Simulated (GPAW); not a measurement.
# TaS2 (P-3m1) in GPAW: settings compared

The runs below take TaS2 through relaxation of cell and atoms, with PBE+D3(BJ), PBE.

Everything below comes from runs of GPAW 26.7.0. Logs are shortened: lines on timing, memory, paths and dates and some standing lists are left out, and cuts for length are marked. The log counts tension as positive stress, the text compression.

## Step 1: Starting point

The structure is trigonal, space group P-3m1 (No. 164). Conventional cell: a = 3.350 Å, b = 3.350 Å, c = 5.860 Å, α = 90.00°, β = 90.00°, γ = 120.00°. Ta (site symmetry -3m) has 6 S at 2.43 Å as nearest neighbours. Around S (site symmetry 3m) lie 3 Ta at 2.43 Å.

## Step 2: Relaxation of cell and atoms, PBE+D3(BJ)

The input, run.py:

```python
from ase import Atoms
from ase.calculators.mixing import SumCalculator
from ase.filters import FrechetCellFilter
from ase.io import write
from ase.optimize import BFGS
from dftd3.ase import DFTD3
from gpaw import GPAW, PW

atoms = Atoms(['Ta', 'S', 'S'],
              cell=[[3.35, 0.0, 0.0],
                    [-1.675, 2.9011851027, 0.0],
                    [0.0, 0.0, 5.86]],
              scaled_positions=[[0.0, 0.0, 0.0],
                                [0.6666666667, 0.3333333333, 0.75],
                                [0.3333333333, 0.6666666667, 0.25]],
              pbc=True)

calc = GPAW(mode=PW(600),
            xc='PBE',
            kpts={'size': (7, 7, 4), 'gamma': True},
            occupations={'name': 'fermi-dirac', 'width': 0.05},
            nbands=25,
            convergence={'density': 1e-05, 'energy': 1e-05},
            maxiter=150,
            txt='gpaw.txt')
atoms.calc = SumCalculator([calc, DFTD3(method='pbe', damping='d3bj')])
opt = BFGS(FrechetCellFilter(atoms), trajectory='relax.traj', logfile='-')
done = opt.run(fmax=0.02, steps=40)
calc.write('gs.gpw')
write('result.traj', atoms)
print('Converged:', done)
print('Cell:', atoms.cell.cellpar().round(4))
print('Volume:', round(atoms.get_volume(), 4))
print(atoms.get_scaled_positions().round(5))
```

Potentials or basis: GPAW PAW data sets (gpaw-data 1.2.1), pw.

The run is started by

```console
> OMP_NUM_THREADS=1 python run.py
```

gpaw.txt:

```text
__  _  _
 | _ |_)|_||  |
 |__||  | ||/\| - 26.7.0

Input parameters:
  mode=PW(ecut=600.0),
  convergence={'density': 1e-05, 'energy': 1e-05},
  kpts=MonkhorstPack(size=(7, 7, 4), gamma=True),
  maxiter=150,
  nbands=25,
  occupations=Occupations(name='fermi-dirac', width=0.05),
  xc=XC(name='PBE')

Diagonalizing LCAO Hamiltonian
Converting LCAO to pw mode

            S

         S

       Ta

Atoms  # Å, Bohr magnetons
|   | symbol |         x |        y |        z |    initial magnetic moments |
|---|--------|-----------|----------|----------|-----------------------------|
| 0 |     Ta |  0.000000 | 0.000000 | 0.000000 | ( 0.0000,  0.0000,  0.0000) |
| 1 |      S |  1.675000 | 0.967062 | 4.395000 | ( 0.0000,  0.0000,  0.0000) |
| 2 |      S | -0.000000 | 1.934123 | 1.465000 | ( 0.0000,  0.0000,  0.0000) |

Unit cell  # Å
| periodic |         x |        y |        z |  lengths |     angles |
|----------|-----------|----------|----------|----------|------------|
|      yes |  3.350000 | 0.000000 | 0.000000 | 3.350000 |  90.000000 |
|      yes | -1.675000 | 2.901185 | 0.000000 | 3.350000 |  90.000000 |
|      yes |  0.000000 | 0.000000 | 5.860000 | 5.860000 | 120.000000 |

Number of symmetries: 12
Symmetry operations  # r_c * U_cc + t_c -> r_c
|    | kind |            matrix            |
|----|------|------------------------------|
|  0 |  σ   |  1, 1, 0,  0,-1, 0,  0, 0, 1 |
|  1 |  S6  |  1, 1, 0, -1, 0, 0,  0, 0,-1 |
|  2 |  E   |  1, 0, 0,  0, 1, 0,  0, 0, 1 |
|  3 |  C2  |  1, 0, 0, -1,-1, 0,  0, 0,-1 |
|  4 |  C2  |  0, 1, 0,  1, 0, 0,  0, 0,-1 |
|  5 |  C3  |  0, 1, 0, -1,-1, 0,  0, 0, 1 |
|  6 |  S6  |  0,-1, 0,  1, 1, 0,  0, 0,-1 |
|  7 |  σ   |  0,-1, 0, -1, 0, 0,  0, 0, 1 |
|  8 |  σ   | -1, 0, 0,  1, 1, 0,  0, 0, 1 |
|  9 |  i   | -1, 0, 0,  0,-1, 0,  0, 0,-1 |
| 10 |  C3  | -1,-1, 0,  1, 0, 0,  0, 0, 1 |
| 11 |  C2  | -1,-1, 0,  0, 1, 0,  0, 0,-1 |

BZ-sampling:
  Number of BZ points: 196
  Number of IBZ points: 28

  Monkhorst-Pack size: [7, 7, 4]
  Monkhorst-Pack shift: [0.0, 0.0, 0.125]

K-points  # in reciprocal-cell coordinates
|     |                                coordinates |     weight |
|-----|--------------------------------------------|------------|
|   0 | (  0.00000000,   0.00000000,   0.00000000) | 0.00510204 |
|   1 | (  0.00000000,   0.00000000,   0.25000000) | 0.01020408 |
|   2 | (  0.00000000,   0.00000000,   0.50000000) | 0.00510204 |
|   3 | (  0.14285714,   0.00000000,  -0.25000000) | 0.03061224 |
|   4 | (  0.14285714,   0.00000000,   0.00000000) | 0.03061224 |
|   5 | (  0.14285714,   0.00000000,   0.25000000) | 0.03061224 |
|   6 | (  0.14285714,   0.00000000,   0.50000000) | 0.03061224 |
|   7 | (  0.28571429,  -0.14285714,   0.00000000) | 0.03061224 |
|   8 | (  0.28571429,  -0.14285714,   0.25000000) | 0.06122449 |
|   9 | (  0.28571429,  -0.14285714,   0.50000000) | 0.03061224 |
| ... |                                            |            |
[... 169 lines left out ...]
Stress tensor  # eV/Ang^3
|         x |         y |         z |
|-----------|-----------|-----------|
| -0.050591 |  0.000000 |  0.000000 |
|  0.000000 | -0.050591 |  0.000000 |
|  0.000000 |  0.000000 | -0.075352 |

Forces  # eV/Ang
|        x |        y |        z |
|----------|----------|----------|
|  0.00000 | -0.00000 |  0.00000 |  # Ta   0
| -0.00000 |  0.00000 | -1.25154 |  # S    1
|  0.00000 | -0.00000 |  1.25154 |  # S    2

Interpolating wave functions to new cell

            S

         S

       Ta

Atoms  # Å, Bohr magnetons
|   | symbol |         x |         y |         z |    initial magnetic moments |
|---|--------|-----------|-----------|-----------|-----------------------------|
| 0 |     Ta | -0.000000 | -0.000000 | -0.000000 | ( 0.0000,  0.0000,  0.0000) |
| 1 |      S |  1.679250 |  0.969515 |  4.397404 | ( 0.0000,  0.0000,  0.0000) |
| 2 |      S | -0.000000 |  1.939031 |  1.490058 | ( 0.0000,  0.0000,  0.0000) |

Unit cell  # Å
| periodic |         x |        y |         z |  lengths |     angles |
|----------|-----------|----------|-----------|----------|------------|
|      yes |  3.358500 | 0.000000 | -0.000000 | 3.358500 |  90.000000 |
|      yes | -1.679250 | 2.908546 |  0.000000 | 3.358500 |  90.000000 |
|      yes | -0.000000 | 0.000000 |  5.887461 | 5.887461 | 120.000000 |

Number of symmetries: 12
Symmetry operations  # r_c * U_cc + t_c -> r_c
|    | kind |            matrix            |
|----|------|------------------------------|
|  0 |  σ   |  1, 1, 0,  0,-1, 0,  0, 0, 1 |
|  1 |  S6  |  1, 1, 0, -1, 0, 0,  0, 0,-1 |
|  2 |  E   |  1, 0, 0,  0, 1, 0,  0, 0, 1 |
|  3 |  C2  |  1, 0, 0, -1,-1, 0,  0, 0,-1 |
|  4 |  C2  |  0, 1, 0,  1, 0, 0,  0, 0,-1 |
|  5 |  C3  |  0, 1, 0, -1,-1, 0,  0, 0, 1 |
|  6 |  S6  |  0,-1, 0,  1, 1, 0,  0, 0,-1 |
|  7 |  σ   |  0,-1, 0, -1, 0, 0,  0, 0, 1 |
|  8 |  σ   | -1, 0, 0,  1, 1, 0,  0, 0, 1 |
|  9 |  i   | -1, 0, 0,  0,-1, 0,  0, 0,-1 |
| 10 |  C3  | -1,-1, 0,  1, 0, 0,  0, 0, 1 |
| 11 |  C2  | -1,-1, 0,  0, 1, 0,  0, 0,-1 |

BZ-sampling:
  Number of BZ points: 196
  Number of IBZ points: 28
[... 2125 lines left out ...]
Stress tensor  # eV/Ang^3
|         x |         y |         z |
|-----------|-----------|-----------|
| -0.029596 |  0.000000 | -0.000000 |
|  0.000000 | -0.029596 |  0.000000 |
| -0.000000 |  0.000000 | -0.028128 |

Forces  # eV/Ang
|        x |        y |        z |
|----------|----------|----------|
|  0.00000 | -0.00000 |  0.00000 |  # Ta   0
|  0.00000 | -0.00000 | -0.11919 |  # S    1
| -0.00000 |  0.00000 |  0.11919 |  # S    2

Interpolating wave functions to new cell

            S

         S

       Ta

Atoms  # Å, Bohr magnetons
|   | symbol |         x |         y |         z |    initial magnetic moments |
|---|--------|-----------|-----------|-----------|-----------------------------|
| 0 |     Ta | -0.000000 | -0.000000 | -0.000000 | ( 0.0000,  0.0000,  0.0000) |
| 1 |      S |  1.661722 |  0.959395 |  4.222681 | ( 0.0000,  0.0000,  0.0000) |
| 2 |      S | -0.000000 |  1.918791 |  1.545157 | ( 0.0000,  0.0000,  0.0000) |

Unit cell  # Å
| periodic |         x |        y |         z |  lengths |     angles |
|----------|-----------|----------|-----------|----------|------------|
|      yes |  3.323443 | 0.000000 | -0.000000 | 3.323443 |  90.000000 |
|      yes | -1.661722 | 2.878186 |  0.000000 | 3.323443 |  90.000000 |
|      yes | -0.000000 | 0.000000 |  5.767838 | 5.767838 | 120.000000 |

Number of symmetries: 12
Symmetry operations  # r_c * U_cc + t_c -> r_c
|    | kind |            matrix            |
|----|------|------------------------------|
|  0 |  σ   |  1, 1, 0,  0,-1, 0,  0, 0, 1 |
|  1 |  S6  |  1, 1, 0, -1, 0, 0,  0, 0,-1 |
|  2 |  E   |  1, 0, 0,  0, 1, 0,  0, 0, 1 |
|  3 |  C2  |  1, 0, 0, -1,-1, 0,  0, 0,-1 |
|  4 |  C2  |  0, 1, 0,  1, 0, 0,  0, 0,-1 |
|  5 |  C3  |  0, 1, 0, -1,-1, 0,  0, 0, 1 |
|  6 |  S6  |  0,-1, 0,  1, 1, 0,  0, 0,-1 |
|  7 |  σ   |  0,-1, 0, -1, 0, 0,  0, 0, 1 |
|  8 |  σ   | -1, 0, 0,  1, 1, 0,  0, 0, 1 |
|  9 |  i   | -1, 0, 0,  0,-1, 0,  0, 0,-1 |
| 10 |  C3  | -1,-1, 0,  1, 0, 0,  0, 0, 1 |
| 11 |  C2  | -1,-1, 0,  0, 1, 0,  0, 0,-1 |

BZ-sampling:
  Number of BZ points: 196
  Number of IBZ points: 28
[... 187 lines left out ...]
Stress tensor  # eV/Ang^3
|         x |         y |         z |
|-----------|-----------|-----------|
| -0.027994 |  0.000000 | -0.000000 |
|  0.000000 | -0.027994 |  0.000000 |
| -0.000000 |  0.000000 | -0.029917 |

Forces  # eV/Ang
|        x |        y |        z |
|----------|----------|----------|
|  0.00000 |  0.00000 |  0.00000 |  # Ta   0
|  0.00000 | -0.00000 | -0.08863 |  # S    1
| -0.00000 |  0.00000 |  0.08863 |  # S    2

Interpolating wave functions to new cell

            S

         S

       Ta

Atoms  # Å, Bohr magnetons
|   | symbol |         x |         y |         z |    initial magnetic moments |
|---|--------|-----------|-----------|-----------|-----------------------------|
| 0 |     Ta | -0.000000 | -0.000000 | -0.000000 | ( 0.0000,  0.0000,  0.0000) |
| 1 |      S |  1.663363 |  0.960343 |  4.206615 | ( 0.0000,  0.0000,  0.0000) |
| 2 |      S | -0.000000 |  1.920686 |  1.546999 | ( 0.0000,  0.0000,  0.0000) |

Unit cell  # Å
| periodic |         x |        y |         z |  lengths |     angles |
|----------|-----------|----------|-----------|----------|------------|
|      yes |  3.326726 | 0.000000 | -0.000000 | 3.326726 |  90.000000 |
|      yes | -1.663363 | 2.881029 |  0.000000 | 3.326726 |  90.000000 |
|      yes | -0.000000 | 0.000000 |  5.753614 | 5.753614 | 120.000000 |

Number of symmetries: 12
Symmetry operations  # r_c * U_cc + t_c -> r_c
|    | kind |            matrix            |
|----|------|------------------------------|
|  0 |  σ   |  1, 1, 0,  0,-1, 0,  0, 0, 1 |
|  1 |  S6  |  1, 1, 0, -1, 0, 0,  0, 0,-1 |
|  2 |  E   |  1, 0, 0,  0, 1, 0,  0, 0, 1 |
|  3 |  C2  |  1, 0, 0, -1,-1, 0,  0, 0,-1 |
|  4 |  C2  |  0, 1, 0,  1, 0, 0,  0, 0,-1 |
|  5 |  C3  |  0, 1, 0, -1,-1, 0,  0, 0, 1 |
|  6 |  S6  |  0,-1, 0,  1, 1, 0,  0, 0,-1 |
|  7 |  σ   |  0,-1, 0, -1, 0, 0,  0, 0, 1 |
|  8 |  σ   | -1, 0, 0,  1, 1, 0,  0, 0, 1 |
|  9 |  i   | -1, 0, 0,  0,-1, 0,  0, 0,-1 |
| 10 |  C3  | -1,-1, 0,  1, 0, 0,  0, 0, 1 |
| 11 |  C2  | -1,-1, 0,  0, 1, 0,  0, 0,-1 |

BZ-sampling:
  Number of BZ points: 196
  Number of IBZ points: 28
[... 186 lines left out ...]
Stress tensor  # eV/Ang^3
|         x |         y |         z |
|-----------|-----------|-----------|
| -0.025287 |  0.000000 | -0.000000 |
|  0.000000 | -0.025287 |  0.000000 |
| -0.000000 |  0.000000 | -0.027783 |

Forces  # eV/Ang
|        x |        y |        z |
|----------|----------|----------|
|  0.00000 | -0.00000 |  0.00000 |  # Ta   0
|  0.00000 | -0.00000 | -0.02471 |  # S    1
| -0.00000 |  0.00000 |  0.02471 |  # S    2

Interpolating wave functions to new cell

            S

         S

       Ta

Atoms  # Å, Bohr magnetons
|   | symbol |         x |         y |         z |    initial magnetic moments |
|---|--------|-----------|-----------|-----------|-----------------------------|
| 0 |     Ta | -0.000000 | -0.000000 | -0.000000 | ( 0.0000,  0.0000,  0.0000) |
| 1 |      S |  1.663642 |  0.960504 |  4.208403 | ( 0.0000,  0.0000,  0.0000) |
| 2 |      S | -0.000000 |  1.921008 |  1.549009 | ( 0.0000,  0.0000,  0.0000) |

Unit cell  # Å
| periodic |         x |        y |         z |  lengths |     angles |
|----------|-----------|----------|-----------|----------|------------|
|      yes |  3.327283 | 0.000000 | -0.000000 | 3.327283 |  90.000000 |
|      yes | -1.663642 | 2.881512 |  0.000000 | 3.327283 |  90.000000 |
|      yes | -0.000000 | 0.000000 |  5.757412 | 5.757412 | 120.000000 |

Number of symmetries: 12
Symmetry operations  # r_c * U_cc + t_c -> r_c
|    | kind |            matrix            |
|----|------|------------------------------|
|  0 |  σ   |  1, 1, 0,  0,-1, 0,  0, 0, 1 |
|  1 |  S6  |  1, 1, 0, -1, 0, 0,  0, 0,-1 |
|  2 |  E   |  1, 0, 0,  0, 1, 0,  0, 0, 1 |
|  3 |  C2  |  1, 0, 0, -1,-1, 0,  0, 0,-1 |
|  4 |  C2  |  0, 1, 0,  1, 0, 0,  0, 0,-1 |
|  5 |  C3  |  0, 1, 0, -1,-1, 0,  0, 0, 1 |
|  6 |  S6  |  0,-1, 0,  1, 1, 0,  0, 0,-1 |
|  7 |  σ   |  0,-1, 0, -1, 0, 0,  0, 0, 1 |
|  8 |  σ   | -1, 0, 0,  1, 1, 0,  0, 0, 1 |
|  9 |  i   | -1, 0, 0,  0,-1, 0,  0, 0,-1 |
| 10 |  C3  | -1,-1, 0,  1, 0, 0,  0, 0, 1 |
| 11 |  C2  | -1,-1, 0,  0, 1, 0,  0, 0,-1 |

BZ-sampling:
  Number of BZ points: 196
  Number of IBZ points: 28
[... 167 lines left out ...]
|          9 |         7.430 |     2.000 |
|         10 |         7.893 |     2.000 |
[... 8 lines left out ...]
|         19 |        17.437 |     0.000 |
|         20 |        17.437 |     0.000 |
|        ... |               |           |
|         24 |        22.199 |     0.000 |

No gap
No difference between direct/indirect transitions

Stress tensor  # eV/Ang^3
|         x |         y |         z |
|-----------|-----------|-----------|
| -0.024044 |  0.000000 | -0.000000 |
|  0.000000 | -0.024044 |  0.000000 |
| -0.000000 |  0.000000 | -0.025752 |

Forces  # eV/Ang
|        x |        y |        z |
|----------|----------|----------|
| -0.00000 | -0.00000 |  0.00000 |  # Ta   0
| -0.00000 |  0.00000 |  0.00986 |  # S    1
|  0.00000 | -0.00000 | -0.00986 |  # S    2

# Writing to gs.gpw (mode='')
```

Run time: 3.1 min. Hardware: 1 thread of AMD EPYC 7B13 (Zen 3), shared host; peak memory 0.29 GiB.

Results:

```
Free energy                            : -22.3655 eV
Relaxed volume                         : 18.40 Å³/atom
Relaxed cell                           : a = 3.327 Å, b = 3.327 Å, c = 5.757 Å, α = 90.00°, β = 90.00°, γ = 120.00°
Space group after relaxing (to 0.05 Å) : P-3m1 (No. 164)
Energy gained by relaxing              : 35.7 meV/atom
Ionic steps                            : 13
Pressure after relaxing                : 0.0 GPa
Largest force after relaxing           : 0.004 eV/Å
Band gap on the k mesh                 : none (metal or under the smearing width)
Dispersion energy per atom             : -0.428 eV
```

Forces in eV/Å, atoms in the order of the input:
```
Ta   0.000  0.000  0.000
S    0.000  0.000 -0.004
S    0.000  0.000  0.004
```

The path:
```
step  energy change (eV)  largest force (eV/Å)  pressure (GPa)  volume (Å³)
   1              0.0000                1.2675            5.76        56.95
   2             -0.0539                0.7851            2.59        57.51
   3             -0.0850                0.1502           -1.34        58.14
   4             -0.0874                0.0950           -1.54        58.05
   5             -0.0974                0.0800           -1.64        57.18
   6             -0.1009                0.0692           -0.94        56.53
   7             -0.1023                0.0100           -0.14        56.12
   8             -0.1027                0.0474            0.13        56.01
   9             -0.1036                0.1014            0.51        55.79
  10             -0.1050                0.1334            0.78        55.46
  11             -0.1063                0.1030            0.66        55.17
  12             -0.1069                0.0390            0.25        55.14
  13             -0.1071                0.0044            0.02        55.20
```

Final structure:
```xyz
3
Lattice="3.3273 0.0000 0.0000 -1.6636 2.8815 0.0000 0.0000 0.0000 5.7574" Properties=species:S:1:pos:R:3 pbc="T T T"
Ta    0.0000    0.0000    0.0000
S     1.6636    0.9605    4.2084
S     0.0000    1.9210    1.5490
```

Caveat: the real-space grid changes only in steps as the cell moves. Spin-orbit coupling is left out, which matters for the levels of Ta.

## Step 3: Relaxation of cell and atoms, PBE, target pressure 5 GPa, at which the enthalpy is minimised

The input, run.py:

```python
from ase.filters import FrechetCellFilter
from ase.io import read, write
from ase.optimize import BFGS
from ase.units import GPa
from gpaw import GPAW, PW

atoms = read('TaS2.cif')

calc = GPAW(mode=PW(600),
            xc='PBE',
            kpts={'size': (7, 7, 4), 'gamma': True},
            occupations={'name': 'fermi-dirac', 'width': 0.05},
            nbands=25,
            convergence={'density': 1e-06, 'energy': 1e-06, 'eigenstates': 1e-10},
            maxiter=150,
            txt='gpaw.txt')
atoms.calc = calc
opt = BFGS(FrechetCellFilter(atoms, scalar_pressure=5 * GPa), trajectory='relax.traj', logfile='-')
done = opt.run(fmax=0.02, steps=40)
calc.write('gs.gpw')
write('result.traj', atoms)
print('Converged:', done)
print('Cell:', atoms.cell.cellpar().round(4))
print('Volume:', round(atoms.get_volume(), 4))
print(atoms.get_scaled_positions().round(5))
```

The input, TaS2.cif:

```cif
data_TaS2
_cell_length_a 3.35000000
_cell_length_b 3.35000000
_cell_length_c 5.86000000
_cell_angle_alpha 90.00000000
_cell_angle_beta 90.00000000
_cell_angle_gamma 120.00000000
_space_group_name_H-M_alt 'P-3m1'
_space_group_name_Hall '-P 3 2"'
_space_group_IT_number 164
loop_
_space_group_symop_operation_xyz
'x,y,z'
'-x,-y,-z'
'-y,x-y,z'
'y,-x+y,-z'
'-x+y,-x,z'
'x-y,x,-z'
'y,x,-z'
'-y,-x,z'
'x-y,-y,-z'
'-x+y,y,z'
'-x,-x+y,-z'
'x,x-y,z'
loop_
_atom_site_label
_atom_site_type_symbol
_atom_site_symmetry_multiplicity
_atom_site_Wyckoff_symbol
_atom_site_fract_x
_atom_site_fract_y
_atom_site_fract_z
_atom_site_occupancy
Ta1 Ta 1 a 0.0000000000 0.0000000000 0.0000000000 1
S1 S 2 d 0.6666666667 0.3333333333 0.7500000000 1
```

Potentials or basis: GPAW PAW data sets (gpaw-data 1.2.1), pw.

The run is started by

```console
> OMP_NUM_THREADS=1 python run.py
```

It took 3.5 min on 1 thread of AMD EPYC 7B13 (Zen 3), shared host; peak memory 0.33 GiB.

It converged, with:

| Item | Value |
| --- | --- |
| Free energy | -21.0560 eV |
| Relaxed volume | 18.11 Å³/atom |
| Relaxed cell | a = 3.314 Å, b = 3.314 Å, c = 5.715 Å, α = 90.00°, β = 90.00°, γ = 120.00° |
| Space group after relaxing (to 0.05 Å) | P-3m1 (No. 164) |
| Energy change on relaxing (the enthalpy is what falls) | -12.5 meV/atom |
| Ionic steps | 13 |
| Pressure after relaxing | 5.0 GPa |
| Band gap on the k mesh | none (metal or under the smearing width) |

Step by step:
```tsv
step	energy change (eV)	largest force (eV/Å)	pressure (GPa)	volume (Å³)
1	0.0000	1.2516	9.43	56.95
2	-0.0607	0.8113	6.55	57.38
3	-0.1065	0.1776	2.74	57.80
4	-0.1065	0.0941	2.48	57.63
5	-0.0842	0.1369	2.73	56.31
6	-0.0660	0.0913	3.88	55.55
7	-0.0544	0.0279	5.00	55.11
8	-0.0518	0.0672	5.29	55.00
9	-0.0441	0.1408	5.84	54.68
10	-0.0370	0.1449	5.94	54.38
11	-0.0347	0.0751	5.51	54.27
12	-0.0367	0.0170	5.10	54.32
13	-0.0376	0.0007	5.00	54.34
```

Final structure:
```
CELL_PARAMETERS angstrom
3.31352 0.00000 0.00000
-1.65676 2.86959 0.00000
0.00000 0.00000 5.71532
ATOMIC_POSITIONS crystal
Ta 0.00000 0.00000 0.00000
S 0.66667 0.33333 0.72834
S 0.33333 0.66667 0.27166
```

Levels at points of the mesh, in eV from the Fermi level:
```tsv
k point	band 10	band 11	band 12	band 13	band 14	band 15	band 16	band 17
(0.00, 0.00, 0.00)	-0.97	-0.53	-0.53	-0.10	0.23	0.23	3.64	3.64
(0.00, 0.00, 0.50)	-3.68	-0.81	-0.81	0.18	0.18	1.11	4.30	4.30
```

Caveat: the real-space grid changes only in steps as the cell moves; this functional lacks dispersion, which binds the layers, so the pressure and a relaxed spacing across them are unreliable. Spin-orbit coupling is left out, which matters for the levels of Ta.
